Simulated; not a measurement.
**Field gradients at the nuclei of Ca$_{2}$AsI**

```xyz
4
Lattice="2.1985 1.2693 7.4300 -2.1985 1.2693 7.4300 0.0000 -2.5386 7.4300" Properties=species:S:1:pos:R:3 pbc="T T T"
Ca    0.0000    0.0000    5.1557
Ca    0.0000    0.0000   17.1343
As    0.0000    0.0000   11.1450
I     0.0000    0.0000    0.0000
```

Atoms are numbered in the order listed.

Conventional cell: a = 4.397 Å, b = 4.397 Å, c = 22.290 Å, α = 90.00°, β = 90.00°, γ = 120.00°. Ca (atom 1) has 3 As at 2.92 Å as nearest neighbours. As (atom 3) has 6 Ca at 2.92 Å as nearest neighbours. I (atom 4) is surrounded by 6 Ca at 3.41 Å.

The cell is COD entry 1538039, as deposited and not checked against the literature; nothing was relaxed.

All numbers are computed: DFT, PBE, all-electron PAW with datasets made for the crystal, scalar-relativistic; DFT, PBE, PAW with the program's default frozen-core files, scalar-relativistic.

For the crystal-made all-electron datasets (AE datasets): a Γ-centred 7×7×7 k mesh, Fermi–Dirac smearing of 0.03 eV, cutoff 280 eV (chosen by the program for this cell), no spin polarisation. PAW takes a cutoff of 420 eV at this cell. The runs share mesh, smearing and spin set-up.

No spin–orbit coupling: at heavy atoms the gradients can be off by tens of per cent for that reason.

Vzz is the principal value of largest size of the traceless field-gradient tensor, in 10²¹ V/m², and η = (Vxx − Vyy)/Vzz with |Vzz| ≥ |Vyy| ≥ |Vxx|.

| site | site symmetry | Vzz (η), AE datasets | Vzz (η), PAW |
| --- | --- | --- | --- |
| Ca1 | 3m | 1.62 (η = 0.00) | 1.63 (η = 0.00) |
| As3 | -3m | 2.28 (η = 0.00) | 2.28 (η = 0.00) |
| I4 | -3m | 3.08 (η = 0.00) | 3.09 (η = 0.00) |

The Cartesian tensor at I4 from AE datasets, in 10²¹ V/m²:

```
-1.54  0.00  0.00
 0.00 -1.54  0.00
 0.00  0.00  3.08
```

Q: Taking Q(I-127) = -0.696 b, what quadrupole coupling constant follows at I4 from AE datasets?

A: Cq = eQVzz/h = 24.180 MHz × -0.696 × (3.08) = -51.8 MHz.

Time and hardware: of two timed runs behind this (inputs of 4 atoms), the shorter needed 52 s of wall time and the longer 73 s, on one thread (processor not recorded). Launch command: `dft run input.yaml --threads 1 --pin off --max-ram 3072MiB --backend cpu --events-out ev --progress --plain --runs-dir out`. The program was a development build.
